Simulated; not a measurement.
# Na2Al2B2O7: do the settings matter for the field gradients?

This input was run with an electronic-structure code:

```yaml
crystal:
  lattice:
    - [4.8113, 0.0, 0.0]
    - [-2.40565, 4.1667080252, 0.0]
    - [0.0, 0.0, 15.2781]
  atoms:
    - { symbol: Na, position: [0.0, 0.0, 0.0] }
    - { symbol: Na, position: [0.0, 0.0, 0.5] }
    - { symbol: Na, position: [0.0, 0.0, 0.25] }
    - { symbol: Na, position: [0.0, 0.0, 0.75] }
    - { symbol: Al, position: [0.3333333333, 0.6666666667, 0.6372062716] }
    - { symbol: Al, position: [0.3333333333, 0.6666666667, 0.8627937284] }
    - { symbol: Al, position: [0.6666666667, 0.3333333333, 0.3627937284] }
    - { symbol: Al, position: [0.6666666667, 0.3333333333, 0.1372062716] }
    - { symbol: B, position: [0.3333333333, 0.6666666667, 0.1023707838] }
    - { symbol: B, position: [0.3333333333, 0.6666666667, 0.3976292162] }
    - { symbol: B, position: [0.6666666667, 0.3333333333, 0.8976292162] }
    - { symbol: B, position: [0.6666666667, 0.3333333333, 0.6023707838] }
    - { symbol: O, position: [0.9597879545, 0.612110141, 0.8975978313] }
    - { symbol: O, position: [0.387889859, 0.3476778135, 0.8975978313] }
    - { symbol: O, position: [0.6523221865, 0.0402120455, 0.8975978313] }
    - { symbol: O, position: [0.387889859, 0.0402120455, 0.6024021687] }
    - { symbol: O, position: [0.6523221865, 0.612110141, 0.6024021687] }
    - { symbol: O, position: [0.9597879545, 0.3476778135, 0.6024021687] }
    - { symbol: O, position: [0.0402120455, 0.387889859, 0.1024021687] }
    - { symbol: O, position: [0.612110141, 0.6523221865, 0.1024021687] }
    - { symbol: O, position: [0.3476778135, 0.9597879545, 0.1024021687] }
    - { symbol: O, position: [0.612110141, 0.9597879545, 0.3975978313] }
    - { symbol: O, position: [0.3476778135, 0.387889859, 0.3975978313] }
    - { symbol: O, position: [0.0402120455, 0.6523221865, 0.3975978313] }
    - { symbol: O, position: [0.6666666667, 0.3333333333, 0.25] }
    - { symbol: O, position: [0.3333333333, 0.6666666667, 0.75] }
kpoints:
  mp_grid: { grid: [5, 5, 2] }
scf:
  occupations: { method: fermi_dirac, width: 0.02 }
hamiltonian:
  xc: pbe
  pseudopotentials: { kind: paw }
output:
  forces: true
  stress: true
  populations: true
  efg:
    quadrupole_moments_barn: { Na: 0.104, Al: 0.1466, B: 0.04059, O: -0.02558 }
    contact_densities: true
basis:
  ecutrho_ratio: 8
```

```sh
dft run input.yaml --threads 1 --pin off --max-ram 3072MiB --backend cpu --events-out ev --progress --plain --runs-dir out
```

It converged. Of its output the block on the nuclei alone is shown, without the SCF iterations, energies, forces and stress (one atom of each set):

```
--- PAW observables at the nuclei: V_zz in 10²¹ V/m², potentials from the cell's mean, atoms counted from 1 ---
  atom   1  Na V_zz =    -1.080946   η = 0.0000   by run symmetry: allowed   C_q = -2.7183 MHz
            electrostatic potential = -978.247330 V   contact ρ = 5904.367019 e/Å³
  atom   3  Na V_zz =    -0.151826   η = 0.0000   by run symmetry: allowed   C_q = -0.3818 MHz
            electrostatic potential = -976.221321 V   contact ρ = 5903.815896 e/Å³
  atom   5  Al V_zz =    -0.376533   η = 0.0000   by run symmetry: allowed   C_q = -1.3347 MHz
            electrostatic potential = -1226.670638 V   contact ρ = 10080.158531 e/Å³
  atom   9  B  V_zz =    +2.518523   η = 0.0000   by run symmetry: allowed   C_q = +2.4718 MHz
            electrostatic potential = -320.558662 V   contact ρ = 486.522329 e/Å³
  atom  13  O  V_zz =    +6.576222   η = 0.6989   by run symmetry: allowed   C_q = -4.0675 MHz
            electrostatic potential = -619.471839 V   contact ρ = 2154.375057 e/Å³
  atom  25  O  V_zz =    +3.266090   η = 0.0000   by run symmetry: allowed   C_q = -2.0201 MHz
            electrostatic potential = -620.038562 V   contact ρ = 2154.479584 e/Å³
```

(1) Can these gradients be trusted, and how do they compare with a run on standard settings?

Answers

(1) They agree with the standard run. Against the standard input the change is `basis.ecutrho_ratio`: not typed → 8. A site carries the number of its first atom; V_zz in 10²¹ V/m².

| site | V_zz standard | η standard | V_zz here | η here |
| --- | --- | --- | --- | --- |
| Na1 | -1.08 | 0.00 | -1.08 | 0.00 |
| Na3 | -0.15 | 0.00 | -0.15 | 0.00 |
| Al | -0.38 | 0.00 | -0.38 | 0.00 |
| B | 2.52 | 0.00 | 2.52 | 0.00 |
| O13 | 6.57 | 0.70 | 6.58 | 0.70 |
| O25 | 3.27 | 0.00 | 3.27 | 0.00 |

No V_zz moves by more than 0.01.

Cost: of two timed runs behind this (inputs of 26 atoms), the shorter took 15 s of wall time and the longer 56 s, on one thread of Intel Xeon 6975P-C (Granite Rapids). The hosts were shared, so the times are rough. The program was a development build.
